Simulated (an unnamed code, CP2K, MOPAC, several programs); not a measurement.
Energy against volume for a 9-atom cell of K2TiCl6 started from a crystallographic database, at fixed shape and fractional coordinates, computed by several methods (PBE and r2SCAN, where shown, with plane waves in the unnamed code); the cell shown is that of r2SCAN. With free coordinates or axes held, a curve is too stiff, and on another method's shape its minimum isn't the method's own volume. Space group Fm-3m (No. 225), cubic; a = 9.822 Å in the conventional setting, 26.32 Å³ an atom. Around K lie 12 Cl at 3.47 Å; around Ti lie 6 Cl at 2.35 Å; around Cl lie 1 Ti at 2.35 Å and 4 K at 3.47 Å. (Simulation; spin polarisation is off.) Energies count from each curve's lowest point; fits are third-order Birch-Murnaghan.

```
CELL_PARAMETERS angstrom
0.00000 4.91098 4.91098
4.91098 0.00000 4.91098
4.91098 4.91098 0.00000
ATOMIC_POSITIONS crystal
K 0.25000 0.25000 0.25000
K 0.75000 0.75000 0.75000
Ti 0.00000 0.00000 0.00000
Cl 0.76115 0.23885 0.23885
Cl 0.23885 0.76115 0.23885
Cl 0.23885 0.76115 0.76115
Cl 0.76115 0.23885 0.76115
Cl 0.23885 0.23885 0.76115
Cl 0.76115 0.76115 0.23885
```

**Question.** PBE/DZVP (CP2K), on the shape of the cell shown, gives
```csv
V (Å³/atom),E (meV/atom)
23.162,80.52
24.741,22.96
26.320,0.00
27.900,1.87
29.479,21.55
```
What equilibrium volume and bulk modulus follow?

**Answer.** V₀ = 26.95 Å³ an atom and B₀ = 37 GPa.

PBE, on the shape of its own relaxed cell:
```tsv
V (Å³/atom)	E (meV/atom)
26.420	12.43
27.263	2.97
28.106	0.00
28.949	2.52
29.792	9.70
```
V₀ = 28.12 Å³ an atom and B₀ = 35 GPa.

PBE/SZV (CP2K), on the shape of the cell shown:
```csv
V (Å³/atom),E (meV/atom)
23.162,157.84
24.741,66.96
26.320,18.26
27.900,0.00
29.479,3.78
```
V₀ = 28.36 Å³ an atom and B₀ = 36 GPa.

r2SCAN, on the shape of its own relaxed cell:

| V (Å³/atom) | E (meV/atom) |
| --- | --- |
| 24.741 | 13.65 |
| 25.531 | 3.21 |
| 26.320 | 0.00 |
| 27.110 | 2.90 |
| 27.900 | 10.98 |

V₀ = 26.32 Å³ an atom and B₀ = 41 GPa.

**Question.** PM7 (MOPAC), on the shape of the cell shown, as a cluster of 36 atoms at the zone centre, gives
```csv
V (Å³/atom),E (meV/atom)
23.162,20.10
24.741,0.00
26.320,17.57
27.900,59.63
29.479,120.54
```
What equilibrium volume and bulk modulus follow?

**Answer.** V₀ = 24.71 Å³ an atom and B₀ = 58 GPa.

Wall time of the runs, where recorded: PBE single point in the unnamed code (5 runs, 9 atoms), 2 to 2.2 s each on 2 threads; r2SCAN single point in the unnamed code (5 runs, 9 atoms), 5.7 to 6.4 s each on 2 threads. They ran on Arm Neoverse V2. The times give a sense of scale, and aren't a controlled comparison. The hosts were shared, and the unnamed code was a development build.
